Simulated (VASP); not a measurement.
The system is P2Ru.

```
CELL_PARAMETERS angstrom
5.11690 0.00000 0.00000
0.00000 5.89150 0.00000
0.00000 0.00000 2.87090
ATOMIC_POSITIONS crystal
P 0.16170 0.37270 0.00000
P 0.83830 0.62730 0.00000
P 0.66170 0.12730 0.50000
P 0.33830 0.87270 0.50000
Ru 0.00000 0.00000 0.00000
Ru 0.50000 0.50000 0.50000
```

| Property | Result |
| --- | --- |
| Program | VASP 6.6.1 |
| Task | relaxation of cell and atoms |
| Functional | LDA |
| Potentials or basis | VASP PAW LDA potentials, release 64 (P, Ru_pv) |
| Cutoff | 600 eV |
| k mesh | 6 × 6 × 10 |
| Occupations | gaussian, width 0.03 eV |
| Spin | no spin polarisation |

At the start: pressure -5.1 GPa; volume 14.42 Å³/atom.

Q: How do energy, volume and symmetry change on relaxing?

A: Over 5 steps the energy falls by 5.8 meV/atom and the volume is 14.09 Å³/atom (-2.3 %); space group Pnnm (No. 58, to 0.05 Å).

The path:
```csv
step,energy change (eV),largest force (eV/Å),pressure (GPa),volume (Å³)
1,0.0000,0.1702,-5.12,86.55
2,0.0916,0.2063,11.10,80.90
3,-0.0342,0.0722,-0.07,84.56
4,-0.0342,0.0706,0.05,84.52
5,-0.0347,0.0040,0.03,84.53
```

Final structure:
```
P Ru
1.0
     5.07699    0.00000    0.00000
     0.00000    5.84064    0.00000
     0.00000    0.00000    2.85059
P Ru
4 2
Direct
  0.16251 0.37205 0.00000
  0.83749 0.62795 0.00000
  0.66251 0.12795 0.50000
  0.33749 0.87205 0.50000
  0.00000 0.00000 0.00000
  0.50000 0.50000 0.50000
```

The LDA cell relaxation behind this (6 atoms in its input) took 4.8 min on 2 MPI ranks of Intel Xeon 6975P-C (Granite Rapids). Launch command: `mpirun -np 2 vasp_std > vasp.out`. The host was shared with other jobs.
